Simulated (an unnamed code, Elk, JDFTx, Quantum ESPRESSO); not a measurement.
**Fitting the LDA energy curve of InAs**

```cif
data_structure
_symmetry_space_group_name_H-M 'F-43m'
_symmetry_Int_Tables_number 216
_cell_length_a 6.0360
_cell_length_b 6.0360
_cell_length_c 6.0360
_cell_angle_alpha 90.000
_cell_angle_beta 90.000
_cell_angle_gamma 90.000
_cell_volume 219.91
loop_
_atom_site_label
_atom_site_type_symbol
_atom_site_symmetry_multiplicity
_atom_site_Wyckoff_symbol
_atom_site_fract_x
_atom_site_fract_y
_atom_site_fract_z
_atom_site_occupancy
In1 In 4 a 0.00000 0.00000 0.00000 1
As1 As 4 c 0.25000 0.25000 0.25000 1
```

The cell was scaled at fixed shape and fractions and run with the unnamed code, all-electron LAPW, scalar-relativistic; LDA, k mesh 8 × 8 × 8 on the cell of 2 atoms, fermi-dirac occupations of 0.05 eV, no spin polarisation, no spin-orbit coupling. Energies are those that the program minimises, any entropy of the smearing included. For a metal such a mesh isn't converged to the digits shown.

```csv
V (Å³/atom),energy over the lowest row (meV/atom)
25.8396,17.684
26.3894,6.880
26.9391,1.179
27.4889,0.000
28.0387,2.882
28.5885,?
29.1383,19.051
```

Question: Fit the third-order Birch-Murnaghan form, give V0, B0 and B′, and predict the energy left open.

Answer: With y = (V0/V)^(2/3), E = E0 + (9 V0 B0/16) [(y - 1)³ B′ + (y - 1)² (6 - 4y)]. Least squares through the rows shown give V0 = 27.3640 Å³/atom, E0 = -0.101 meV, B0 = 60.15 GPa (1 eV/Å³ = 160.218 GPa) and B′ = 4.73, with a largest miss of 0.005 meV. At V = 28.5885 the form with these constants gives 9.360 meV; the run gave 9.366 meV an atom. Other set-ups at this level, from all their volumes (Å³/atom, GPa): Elk, all-electron APW+lo, large basis: V0 27.368, B0 60.14; JDFTx, PseudoDojo-SR-LDA-0.4.1-standard: V0 27.320, B0 60.27; Quantum ESPRESSO, PseudoDojo 0.4.1 SR LDA standard: V0 27.320, B0 60.27. Measured volume: 27.8 Å³/atom at 298.15 K (a printed reference work), so the fit lies -1.6 % from it. The runs are for a static lattice.

Wall time of the runs with 2 atoms in the input, where recorded: LDA equation of state in the unnamed code, 3.8 min on one thread of Intel Xeon at 2.5 GHz (Skylake/Cascade Lake). The hosts were shared, so the times are rough. The unnamed code was a development build. Quantum ESPRESSO was version 7.5.
